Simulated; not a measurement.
LaGe3Ir:

```
Ir La Ge
1.0
    -2.22362    2.22362    5.05176
     2.22362   -2.22362    5.05176
     2.22362    2.22362   -5.05176
Ir La Ge
1 1 3
Direct
  0.23877 0.23877 0.00000
  0.57853 0.57853 0.00000
  0.00049 0.00049 0.00000
  0.84263 0.34263 0.50000
  0.34263 0.84263 0.50000
```

The cell is a database's computed one.

```yaml
Program: an electronic-structure code
Task: single point
Functional: PBEsol
Potentials_or_basis: built-in PAW
Cutoff: "420 eV (not typed: the program's choice for these potentials)"
k_mesh: 8 × 8 × 8
Occupations: fermi-dirac, width 0.05 eV
Spin: no spin polarisation
```

On this cell: pressure -2.4 GPa; largest force 0.042 eV/Å; band gap on the k mesh none (metal or under the smearing width).

The same run follows on a disturbed copy (atoms moved at random, drawn with an rms of 0.05 Å):

```xyz
5
Lattice="-2.2236 2.2236 5.0518 2.2236 -2.2236 5.0518 2.2236 2.2236 -5.0518" Properties=species:S:1:pos:R:3 pbc="T T T"
Ir    0.0051    0.0163    2.4669
La   -0.0203    0.0221    5.8244
Ge    0.0301   -0.0197    0.0218
Ge   -0.0007    2.2632    3.4634
Ge    2.2396   -0.0434    3.4755
```

Q: What changes?

A: The energy (extrapolated to zero smearing) moves by +7.5 meV/atom; pressure -1.8 GPa; largest force 0.749 eV/Å; band gap on the k mesh none (metal or under the smearing width).

Forces on the atoms (eV/Å):
```
Ir   0.126  0.233 -0.701
La   0.188 -0.086  0.193
Ge  -0.211  0.129  0.287
Ge   0.085 -0.469  0.153
Ge  -0.188  0.194  0.067
```

Stress tensor (GPa, compression positive):
```
-1.64 -0.03 -0.13
-0.03 -1.47 -0.21
-0.13 -0.21 -2.39
```

Caveats: the PAW data sets come from PBE, with cores solved anew for the run's functional, which leaves a small shift of forces and pressure.

Of two timed runs behind this (PBEsol single point; inputs of 5 atoms), the shorter took 25 s of wall time and the longer 1.7 min, on 2 threads of Arm Neoverse N1. Launch command: `dft run input.yaml --threads 2 --pin off --max-ram 5632MiB --backend cpu --events-out ev --progress --plain --runs-dir out`. The hosts were shared with other jobs. The program was a development build.
